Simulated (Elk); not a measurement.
TbCd (Pm-3m), Elk 11.2.3 with local patches, DFT, PBE+U, all-electron APW+lo, Dirac cores, scalar-relativistic bands with second-variational spin-orbit coupling.

Command: `OMP_NUM_THREADS=2 elk`

```
tasks
  0
  15

xctype
  20

rgkmax
  7.5

gmaxvr
  14.0

lmaxapw
  9

lmaxo
  7

lmaxi
  2

nrmtscf
  1.5

nempty
  14

epspot
  1e-06

epsengy
  1e-05

maxscl
  160

lradstp
  4

swidth
  0.0018375

reducebf
  0.5

spinpol
  .true.

cmagz
  .true.

spinorb
  .true.

sppath
  './'

avec
  7.05623734935 0.00000000000 0.00000000000
  0.00000000000 7.05623734935 0.00000000000
  0.00000000000 0.00000000000 7.05623734935

atoms
  2
  'Tb.in'
  1
  0.000000000000 0.000000000000 0.000000000000   0.00000 0.00000 -0.50000
  'Cd.in'
  1
  0.500000000000 0.500000000000 0.500000000000   0.00000 0.00000 0.00000

ngridk
  7 7 7

dft+u
  1 1
  1 3 0.091873 0.018375

wplot
  90 100 1
  0 0.33
```

Q: How does this run end?

A: No converged result was reached.
```
┌─────────────────────────────────┐
│ Elk code version 11.2.3 started │
└─────────────────────────────────┘

[remarks of the patched build are left out]
┌──────────────────┐
│ Current task : 0 │
└──────────────────┘

[remarks of the patched build are left out]
Warning(linengy): could not find 1 linearisation energies in s.c. loop 126

Warning(linengy): could not find 1 linearisation energies in s.c. loop 127

Warning(linengy): could not find 1 linearisation energies in s.c. loop 133

Warning(linengy): could not find 1 linearisation energies in s.c. loop 134

Warning(linengy): could not find 1 linearisation energies in s.c. loop 135

Warning(linengy): could not find 1 linearisation energies in s.c. loop 136

Warning(linengy): could not find 1 linearisation energies in s.c. loop 137

Warning(linengy): could not find 2 linearisation energies in s.c. loop 138

Warning(linengy): could not find 1 linearisation energies in s.c. loop 139

Warning(linengy): could not find 1 linearisation energies in s.c. loop 140

Warning(linengy): could not find 1 linearisation energies in s.c. loop 141

Warning(linengy): could not find 1 linearisation energies in s.c. loop 142

Warning(linengy): could not find 1 linearisation energies in s.c. loop 143

Warning(linengy): could not find 1 linearisation energies in s.c. loop 144

Warning(linengy): could not find 1 linearisation energies in s.c. loop 145

Warning(linengy): could not find 1 linearisation energies in s.c. loop 146

Warning(linengy): could not find 1 linearisation energies in s.c. loop 147

Warning(linengy): could not find 1 linearisation energies in s.c. loop 148

Warning(linengy): could not find 1 linearisation energies in s.c. loop 149

Warning(linengy): could not find 1 linearisation energies in s.c. loop 150

Warning(linengy): could not find 1 linearisation energies in s.c. loop 151

Warning(linengy): could not find 1 linearisation energies in s.c. loop 152

Warning(linengy): could not find 1 linearisation energies in s.c. loop 153

Warning(linengy): could not find 1 linearisation energies in s.c. loop 154

Warning(linengy): could not find 1 linearisation energies in s.c. loop 155

Warning(linengy): could not find 1 linearisation energies in s.c. loop 156

Warning(linengy): could not find 1 linearisation energies in s.c. loop 157

Warning(linengy): could not find 1 linearisation energies in s.c. loop 158

Warning(linengy): could not find 1 linearisation energies in s.c. loop 159

Warning(gndstate): failed to reach self-consistency after 160 loops

Warning(linengy): could not find 1 linearisation energies in s.c. loop 160

[remarks of the patched build are left out]
┌───────────────────┐
│ Current task : 15 │
└───────────────────┘

[remarks of the patched build are left out]
Warning(linengy): could not find 1 linearisation energies in s.c. loop 1

Info(writelsj):
 muffin-tin L, S and J expectation values written to LSJ.OUT

┌──────────────────┐
│ Elk code stopped │
└──────────────────┘

--- INFO.OUT, end ---
1                    :    2.781815533
  species : 2 (Cd)
   atom 1                    :  -0.6831076117E-02
 total in muffin-tins        :    2.774984457
 total moment                :    3.287857903

RMS change in Kohn-Sham potential (target) :   0.5456375343E-02 (  0.1000000000E-05)
Absolute change in total energy (target)   :   0.3710510909E-01 (  0.1000000000E-04)

┌───────────────────┐
│ Loop number : 160 │
└───────────────────┘

Reached self-consistent loops maximum

Energies :
 Fermi                       :     0.54414152731631
 sum of occupied eigenvalues :     -10796.204549133
 electron kinetic            :      18660.190479506
 core electron kinetic       :      18329.693757413
 Coulomb                     :     -35543.366808012
 Coulomb potential           :     -28927.383989129
 nuclear-nuclear             :     -1667.2338621488
 electron-nuclear            :     -38858.944460289
 Hartree                     :      4982.8115144256
 Madelung                    :     -21079.674813448
 xc potential                :     -528.89379177543
 xc effective B-field        :    -0.11672557212979
 external B-field            :      0.0000000000000
 exchange                    :     -399.03882070109
 correlation                 :     -6.2285362509850
 DFT+U                       :     0.77307669104499E-01
 electron entropic           :    -0.83675813062657E-03
 total energy                :     -17288.367214547
 (external B-field energy excluded from total)

Density of states at Fermi energy :    74.45885808
 (states/Hartree/unit cell)

Estimated indirect band gap :   0.1210172961E-02
 from k-point 46 to k-point 45
Estimated direct band gap   :   0.2232541649E-02
 at k-point 13

Charges :
 core                        :    76.00000000
 valence                     :    37.00000000
 interstitial                :    5.473971880
 muffin-tins (core leakage)
  species : 1 (Tb)
   atom 1                    :    60.64524623     ( -0.9855356282E-06)
  species : 2 (Cd)
   atom 1                    :    46.88078188     (  0.2461507486E-03)
 total in muffin-tins        :    107.5260281
 total calculated charge     :    112.9995410
 total charge                :    113.0000000
 error                       :   0.4589688964E-03

Moments :
 interstitial                :   0.4980015144
 muffin-tins
  species : 1 (Tb)
   atom 1                    :    2.746184335
  species : 2 (Cd)
   atom 1                    :  -0.8221321825E-02
 total in muffin-tins        :    2.737963013
 total moment                :    3.235964528

┌──────────────────────────────┐
│ Self-consistent loop stopped │
└──────────────────────────────┘

Warning : core states of species 2 leak from the muffin-tin :   0.2461507486E-03

Warning : forces or DFT+U at lmaxo under 8 : 7

Wrote STATE.OUT
```

The Elk run behind this (2 atoms in its input) lasted 9.2 min of wall time on 2 threads of Arm Neoverse V1. The host was shared with other jobs, which can slow a run.
